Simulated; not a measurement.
## SrGa₂H₂: what symmetry allows forces and stress to be

```
Sr Ga H
1.0
     4.39320    0.00000    0.00000
    -2.19660    3.80462    0.00000
     0.00000    0.00000    4.69900
Sr Ga H
1 2 2
Direct
  0.01971 0.03943 0.00000
  0.33333 0.66667 0.46560
  0.66667 0.33333 0.53440
  0.33333 0.66667 0.10670
  0.66667 0.33333 0.89330
```

Method: DFT PBEsol, scalar-relativistic, plane waves, PAW.

Cutoff 420 eV; k points 9×9×8 on the computed 5-atom cell (Γ-centred); Gaussian smearing, width 0.10 eV; no spin polarisation.

This distorted cell has space group Cm, with 2 operations.

Without a calculation: in which directions can each atom feel a force?

A force must be left unchanged by every operation that keeps its atom in place, so it lies in the space that those operations leave fixed. Atoms that the group maps onto each other feel forces of one size.
```csv
atom,site symmetry,operations at the site,equivalent to atom,allowed force (Cartesian)
Sr1,m,2,1,"in the plane normal to (1.00, 0.00, 0.00)"
Ga2,m,2,2,"in the plane normal to (1.00, 0.00, 0.00)"
Ga3,m,2,3,"in the plane normal to (1.00, 0.00, 0.00)"
H4,m,2,4,"in the plane normal to (1.00, 0.00, 0.00)"
H5,m,2,5,"in the plane normal to (1.00, 0.00, 0.00)"
```

That leaves 10 independent force components of 15, tied by 2 conditions that the forces sum to zero, so 8 remain. A relaxation in this cell that keeps the symmetry moves the atoms in these directions alone.

And the stress tensor?

It must be invariant under the point group, which leaves 4 independent components: xz, xy vanish.

Do the computed values obey this?

Yes. Forces (eV/Å):
```
Sr1  0.000 -0.459 -0.005
Ga2  0.000  0.138  0.072
Ga3  0.000  0.097 -0.072
H4   0.000  0.140 -0.077
H5   0.000  0.084  0.082
```

Stress (GPa, compression positive, xx yy zz yz xz xy): -1.82 -1.46 -1.27 0.14 0.00 0.00. The program imposes the same operations on density, forces and stress, so this confirms the analysis and is no independent test of the calculation.

Timing: the PBEsol single point behind this (5 atoms in its input) needed 36 s of wall time on one thread (processor not recorded). The program was a development build.
